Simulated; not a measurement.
**Infrared modes and screening in RbLaS2 (R-3m)**

Perturbation theory with PBEsol on the PBEsol cell, ground state and force constants on a 6×6×6 mesh. No spin polarisation; the structure comes from an open crystallographic database, the properties from the calculation.

Space group R-3m (No. 166), trigonal; a = 4.270 Å, c = 22.620 Å in the conventional setting, 29.76 Å³ an atom. Around Rb lie 6 S at 3.35 Å; around La lie 6 S at 2.89 Å; around S lie 3 La at 2.89 Å and 3 Rb at 3.35 Å.

```xyz
4
Lattice="2.1349 1.2326 7.5401 -2.1349 1.2326 7.5401 0.0000 -2.4651 7.5401" Properties=species:S:1:pos:R:3 pbc="T T T"
Rb    0.0000    0.0000    0.0000
La    0.0000    0.0000   11.3101
S     0.0000    0.0000    5.2703
S     0.0000    0.0000   17.3499
```

Optical modes without the longitudinal term:
```tsv
ω (cm⁻¹)	degeneracy	IR intensity, summed over the level ((D/Å)²/amu)
68	2	0.03
111	1	1.58
166	2	29.22
189	2	0.00
213	1	4.95
238	1	0.00
```

All optical modes at Γ are real, from 68 to 238 cm⁻¹ without the longitudinal term; this says nothing of other wave vectors. With the long-range field the highest mode reaches 279 cm⁻¹. Of the real levels 4 are infrared active, the strongest at 166 cm⁻¹.

The electronic dielectric tensor ε∞ is 5.21 along x and y, 4.03 along z. With the ions relaxed, ε⁰ is 14.8 along x and y, 8.3 along z. Born charges, averaged over directions: Rb +1.28, La +3.65, S -2.47 e.

For comparison, on the r2SCAN cell the mean ε∞ is 4.3 with r2SCAN (ground state on 6×6×6; least gap 3.00 eV), 4.63 with PBE (ground state on 6×6×6; least gap 2.65 eV).

Spin-orbit coupling is left out.

Time and hardware: 8 timed runs behind this needed 8.9 s to 6.1 min of wall time each (median 21 s), on 2 threads of Arm Neoverse V1. For example: PBE band structure (4 atoms), 8.9 s; PBEsol relaxation (4 atoms), 13 s; PBE relaxation (4 atoms), 15 s; r2SCAN single point (4 atoms), 16 s; r2SCAN relaxation (4 atoms), 25 s; PBEsol phonon run, 3.8 min. Each time covers all that its run computed. The hosts were shared, and the program was a development build.
